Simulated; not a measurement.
LuNi$_{2}$: frozen-core PAW against all-electron methods

```xyz
6
Lattice="0.0000 3.5415 3.5415 3.5415 0.0000 3.5415 3.5415 3.5415 0.0000" Properties=species:S:1:pos:R:3 pbc="T T T"
Lu    3.5415    3.5415    3.5415
Lu    5.3123    5.3123    5.3123
Ni    0.8854    0.8854    0.8854
Ni    0.8854    2.6561    2.6561
Ni    2.6561    2.6561    0.8854
Ni    2.6561    0.8854    2.6561
```

Atoms are numbered in the order listed.

The cell is COD entry 1522270, as deposited and not checked against the literature; nothing was relaxed.

No spin–orbit coupling, which matters for the heavy atoms here.

Levels of theory: DFT, PBE, PAW with the program's default frozen-core files, scalar-relativistic; DFT, PBE, all-electron LAPW, scalar-relativistic.

For PAW: a Γ-centred 7×7×7 k mesh, Fermi–Dirac smearing of 0.05 eV, cutoff 420 eV, spin-polarised from start moments Ni3 1.5, Ni4 1.5, Ni5 1.5, Ni6 1.5 μB (the moments died away, and the run ended non-magnetic). LAPW targets a basis error of 1 meV/atom. The runs share mesh, smearing and spin set-up. Plane-wave (PAW) pressures include the program's estimate of the Pulay term.

Stress and pressure are positive in compression.

Levels count from the Fermi level.

PAW results:

| quantity | PAW |
| --- | --- |
| pressure (GPa) | 0.11 |
| highest filled level at K (eV) | -0.289 |
| lowest empty level at K (eV) | 0.175 |
| highest filled level at L (eV) | -0.780 |
| lowest empty level at L (eV) | 0.020 |
| highest filled level at X (eV) | -0.173 |
| lowest empty level at X (eV) | 1.409 |

What does full-potential LAPW give for the same quantities?


| quantity | LAPW |
| --- | --- |
| pressure (GPa) | 0.09 |
| highest filled level at K (eV) | -0.289 |
| lowest empty level at K (eV) | 0.175 |
| highest filled level at L (eV) | -0.780 |
| lowest empty level at L (eV) | 0.020 |
| highest filled level at X (eV) | -0.173 |
| lowest empty level at X (eV) | 1.409 |

Timing: of two timed runs behind this (inputs of 6 atoms), the shorter took 58 s of wall time and the longer 3.6 min, on 2 threads (processor not recorded). The program was a development build.
